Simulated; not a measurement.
Runs of the program on CuO (Tenorite). The structure is monoclinic, space group C2/c (No. 15). The conventional cell has a = 4.684 Å, b = 3.423 Å, c = 5.129 Å, α = 90.00°, β = 99.54°, γ = 90.00°. Around Cu (site symmetry -1) lie 4 O at 1.95 to 1.96 Å. Around O (site symmetry 2) lie 4 Cu at 1.95 to 1.96 Å.

```tsv
task	level	cell	k mesh	cutoff (eV)	smearing	mesh quality	gap on the mesh (eV)	pressure (GPa)	V0 of scaled cells (Å³/atom)	B0 (GPa)
single point	PBE	as given	10 × 10 × 5	420	gaussian 0.015 eV	not flagged	none	5.7	-	-
relaxation of cell and atoms	revPBE0	relaxed	5 × 5 × 3	420	fermi-dirac 0.05 eV	coarse	none	0.0	-	-
phonons	PBEsol	as given	7 × 7 × 4	420	fermi-dirac 0.05 eV	not flagged	none	-	-	-
equation of state	LDA	as given	10 × 10 × 5	420	fermi-dirac 0.05 eV	not flagged	-	-	(a)	(b)
equation of state	r2SCAN+D4	as given	10 × 10 × 5	500	fermi-dirac 0.05 eV	not flagged	-	-	9.98	192
```

Alike in all rows: potentials or basis built-in PAW; no spin polarisation.

Task: Fill in the values left out.

Result: (a) 9.62; (b) 208.

Caveats: some runs use coarse meshes; the run has no spin polarisation; the PAW data sets come from PBE, with cores solved anew for the run's functional, which leaves a small shift of forces and pressure (some runs); semilocal functionals often make such compounds metallic where correlation or magnetic order opens a gap, which also shifts bond lengths (some runs); the cell was scaled at fixed shape and fractional positions, which overstates the stiffness of a crystal with free parameters, most of all of layers and chains (some runs); the potentials were made for another functional, which shifts forces and pressure (some runs); the plane-wave basis is chosen anew once the cell has moved, so the energies of steps on either side of that aren't comparable (some runs).

A k mesh can miss the band edges.

A gap of «none» marks a metal or a gap under the smearing width.

Not every run made on this cell is shown here.

Wall-clock times: PBE single point (4 atoms), 10 s; LDA equation of state (4 atoms), 38 s; PBEsol phonon run, 70 s; r2SCAN+D4 equation of state (4 atoms), 91 s; revPBE0 cell relaxation (4 atoms), 7.7 min. They ran on 2 threads of various Arm Neoverse and Intel Xeon processors. Launch command of the longest: `dft run input.yaml --threads 2 --pin off --max-ram 5632MiB --backend cpu --events-out ev --progress --plain --runs-dir out`. This isn't a like-for-like benchmark. The hosts were shared with other jobs. The program was a development build.
